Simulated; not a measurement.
**TiO2: what 8 defects on Ti sites do to their neighbours**

Host: TiO2 (rutile type, P4_2/mnm), a cell from the COD. Each run holds one defect in a supercell and relaxes the ions at the host's lattice; DFT with the program (plane waves and PAW, scalar-relativistic, PBE). Charged cells have a uniform background.

(1) How do the neighbours respond to each defect?

## Answers

(1) 

```
   defect  cell charge  atoms in the cell  neighbours in the host (Å)  after relaxing (Å)  change (%)  gap on the mesh (eV)
Al for Ti           -1                 36            6 O at 1.94–1.99           1.93–1.97        -1.0                   1.7
Si for Ti            0                 36            6 O at 1.94–1.99           1.81–1.92        -5.9                   1.8
Sc for Ti           -1                 36            6 O at 1.94–1.99           2.03–2.07        +4.9                   1.8
 V for Ti           +1                 36            6 O at 1.94–1.99           1.86–1.94        -3.5                   1.1
Ga for Ti           -1                 36            6 O at 1.94–1.99                1.99        +1.7                   1.8
Nb for Ti           +1                 36            6 O at 1.94–1.99                1.97        +0.8                   1.8
Sn for Ti            0                 36            6 O at 1.94–1.99           2.02–2.04        +4.0                   1.9
Hf for Ti            0                 36            6 O at 1.94–1.99           2.03–2.05        +4.4                   1.9
```

The neighbours move outwards for Sc for Ti (-1), Ga for Ti (-1), Nb for Ti (+1), Sn for Ti and Hf for Ti. They move inwards for Al for Ti (-1), Si for Ti and V for Ti (+1). The widest shell is that of Sc for Ti (-1) (+4.9 %), the tightest that of Si for Ti (-5.9 %). Over the substituted atoms the rank correlation of the mean distance with the covalent radius of the new atom is 0.71; the charge of the cells differs too.

The perfect cells hold 36 atoms, so the defects feel their images. The calculated pressure of the neutral cells reaches 9 GPa. The atoms started on their sites, so minima off the site may be missed. Runs in which the defect rebuilt its surroundings (a neighbour moved by more than 0.75 Å, or the shell split) are left out, so the table shows the tamer cases.

Cost: 8 timed runs behind this (inputs of 36 atoms) needed 49 to 84 s of wall time each (median 64 s), on 4 threads of various AMD EPYC and Intel Xeon processors. Launch command: `dft run input.yaml --threads 4 --pin off --max-ram 8192MiB --backend cpu --events-out ev --progress --plain --runs-dir out`. The machines were shared with other jobs. The program was a development build.
